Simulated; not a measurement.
¹⁷O NMR of the central transition in MgH2O2

Cell: an entry of the Crystallography Open Database (COD) (listed for 8.4 GPa), its atoms then relaxed with PBE in this cell.

Space group P-3 (No. 147); a = 5.3498, c = 4.4014 Å, γ = 120.00°.

| site | Wyckoff | site symmetry | x | y | z |
| --- | --- | --- | --- | --- | --- |
| Mg1 | 1a | -3.. | 0.0000 | 0.0000 | 0.0000 |
| Mg2 | 2d | 3.. | 0.3333 | 0.6667 | 0.9827 |
| H | 6g | 1 | 0.2992 | 0.3631 | 0.4496 |
| O | 6g | 1 | 0.3306 | 0.3361 | 0.2377 |

One atom of each set is listed.

Level of theory: DFT, PBE, plane waves and PAW, scalar-relativistic, 420 eV cutoff, Γ-centred 5×5×6 k-points, Fermi–Dirac smearing 0.02 eV.

¹⁷O has I = 5/2 and Q = -25.58 mb (Pyykkö 2018); at 28.2 T its Larmor frequency is ν₀ = 162.8 MHz. Only the quadrupole interaction is simulated: positions count from each site's isotropic chemical shift, and J coupling is left out, as are shift anisotropy and dipolar coupling, which fast spinning averages.

Simulated pattern of one O site (fast magic-angle spinning, Gaussian broadening 0.2 kHz):

```csv
offset (kHz),height
-5.063,0
-4.911,2
-4.759,5
-4.607,5
-4.455,6
-4.303,6
-4.150,6
-3.998,6
-3.846,6
-3.694,7
-3.542,7
-3.390,7
-3.238,14
-3.086,54
-2.934,80
-2.782,61
-2.629,49
-2.477,44
-2.325,42
-2.173,40
-2.021,40
-1.869,40
-1.717,41
-1.565,42
-1.413,45
-1.261,50
-1.109,57
-0.956,75
-0.804,100
-0.652,66
-0.500,11
-0.348,0
```

(1) Which |C_Q| and η does the pattern imply?

## Answers

(1) The pattern spans 4.25 kHz before broadening and its centre of gravity is at -1.95 kHz, which fixes P_Q; the places of the horns and steps fix η. That gives P_Q = 7.27 MHz, |C_Q| = 7.26 MHz and η = 0.06. The sign of C_Q can't be read from the pattern.

At O V_zz points along its shortest bond, to H (within 1°).

At this cell the PBE pressure is 9 GPa, so with PBE the cell would grow if it were relaxed.

The relaxation (7 steps) took 29 s of wall time (29 s of CPU time) and 0.48 GiB at its peak, on 1 thread of Intel Xeon 6975P-C (Granite Rapids) (x86_64; 16 cores open to the job, memory cap 2.5 GiB, no GPU), a shared host with a load of 0.5 a core.
